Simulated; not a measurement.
A run of the program:

Contents of input.yaml:

```yaml
crystal:
  lattice:
    - [3.4439292923, 0.0, 0.0]
    - [-1.7219646462, 2.982530256, 0.0]
    - [0.0, 0.0, 10.07121589]
  atoms:
    - { symbol: Sc, position: [0.3333333333, 0.6666666667, 0.37785797] }
    - { symbol: Sc, position: [0.6666666667, 0.3333333333, 0.62214203] }
    - { symbol: Cl, position: [0.3333333333, 0.6666666667, 0.78750444] }
    - { symbol: Cl, position: [0.6666666667, 0.3333333333, 0.21249556] }
    - { symbol: C, position: [0.0, 0.0, 0.5] }
hamiltonian:
  xc: pbe
  pseudopotentials: { kind: paw }
kpoints:
  mp_grid: { grid: [9, 9, 3] }
scf:
  occupations: { method: fermi_dirac, width: 0.05 }
output:
  forces: true
  stress: true
  eigenvalues: true
  write_density: true
  write_potential: true
  elf: true
  volumetric_format: npy
```

Potentials or basis: built-in PAW.

The run is started by

```console
$ dft run input.yaml --threads 2 --pin off --max-ram 5120MiB --backend cpu --events-out ev --progress --plain --runs-dir out
```

Hardware: 2 threads of Arm Neoverse V2, on a shared host.

Q: Estimate the wall time of this run.

A: Run time: 2.9 s on 2 threads of Arm Neoverse V2, with other jobs on the host, peak memory 0.4 GiB. Counts: scf iterations 8, plane waves 2025, k points 31, bands 25.
